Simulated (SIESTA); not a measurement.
TiPt:

```
Pt Ti
1.0
     3.19200    0.00000    0.00000
     0.00000    3.19200    0.00000
     0.00000    0.00000    3.19200
Pt Ti
1 1
Cartesian
  0.0000 0.0000 0.0000
  1.5960 1.5960 1.5960
```

* Program: SIESTA 5.4.2
* Task: single point
* Functional: PBE
* Potentials or basis: PseudoDojo 0.4 standard (PBE files)
* Basis: DZP (energy shift 0.002 Ry)
* Grid cutoff: 800 Ry
* Energy shift: 0.002 Ry
* k mesh: 8 × 8 × 8
* Occupations: fermi-dirac, width 0.05 eV
* Spin: no spin polarisation

On this cell: pressure -1.7 GPa; largest force zero by symmetry; band gap on the k mesh none (metal or under the smearing width).

The same run follows on a disturbed copy (atoms moved at random, drawn with an rms of 0.05 Å):

```xyz
2
Lattice="3.1920 0.0000 0.0000 0.0000 3.1920 0.0000 0.0000 0.0000 3.1920" Properties=species:S:1:pos:R:3 pbc="T T T"
Pt   -0.0107    0.0421   -0.0103
Ti    1.5562    1.6308    1.5522
```

**Question.** What changes?

**Answer.** The energy (extrapolated to zero smearing) moves by +1.4 meV/atom; pressure -1.5 GPa; largest force 0.129 eV/Å; band gap on the k mesh none (metal or under the smearing width).

Forces on the atoms (eV/Å):
```
Pt  -0.084 -0.022 -0.095
Ti   0.083  0.020  0.094
```

Stress tensor (GPa, compression positive):
```
-1.54  0.00  0.12
 0.00 -1.53  0.01
 0.12  0.01 -1.54
```

Caveats: semicore shells carry a single zeta, which can move pressures by several GPa and volumes by a few percent; the basis of atomic orbitals isn't converged, which shifts pressures, moduli and gaps.

Run times: of two timed runs behind this (PBE single point; inputs of 2 atoms), the shorter needed 1.7 min of wall time and the longer 1.8 min, on one thread of Arm Neoverse V1. Launch command of the longer: `siesta < TiPt.fdf > TiPt.out 2>&1`. The hosts were shared with other jobs, which can slow a run.
